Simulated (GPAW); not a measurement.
Crystal: Ta.

```
CELL_PARAMETERS angstrom
2.90037 0.00000 0.00000
-1.45019 2.51180 0.00000
0.00000 0.00000 5.16627
ATOMIC_POSITIONS crystal
Ta 0.33333 0.66667 0.25000
Ta 0.66667 0.33333 0.75000
```

This isn't the form of Ta at room conditions, which is bcc.

```yaml
Program: GPAW 26.7.0
Task: relaxation of cell and atoms
Functional: PBEsol
Dispersion: D3(BJ)+ATM
Potentials_or_basis: PAW data sets generated in the run's folder for this functional
Cutoff: 600 eV
Basis: pw
k_mesh: 9 × 9 × 5
Occupations: fermi-dirac, width 0.05 eV
Spin: no spin polarisation
```

At the start: pressure -11.8 GPa; volume 18.82 Å³/atom.

Problem. Where does the relaxation end?

Solution. Over 6 steps the energy falls by 45.3 meV/atom and the volume is 17.69 Å³/atom (-6.0 %); space group P6_3/mmc (No. 194, to 0.05 Å).

Step by step:
| step | energy change (eV) | largest force (eV/Å) | pressure (GPa) | volume (Å³) |
| --- | --- | --- | --- | --- |
| 1 | 0.0000 | 0.0000 | -11.77 | 37.64 |
| 2 | -0.0645 | 0.0001 | -6.54 | 36.54 |
| 3 | -0.0901 | 0.0001 | 0.45 | 35.29 |
| 4 | -0.0902 | 0.0000 | 0.03 | 35.36 |
| 5 | -0.0903 | 0.0000 | -0.05 | 35.37 |
| 6 | -0.0905 | 0.0000 | -0.07 | 35.38 |

Final structure:
```
CELL_PARAMETERS angstrom
2.83342 0.00000 0.00000
-1.41671 2.45382 0.00000
0.00000 0.00000 5.08859
ATOMIC_POSITIONS crystal
Ta 0.33333 0.66667 0.25000
Ta 0.66667 0.33333 0.75000
```

Caveat: the real-space grid changes only in steps as the cell moves; pairwise dispersion overbinds metals, which lowers pressure and volume.

Cost: the GPAW run behind this (2 atoms in its input) took 2.5 min (wall time) on one thread of Arm Neoverse V2. The host was shared, so the time is rough.
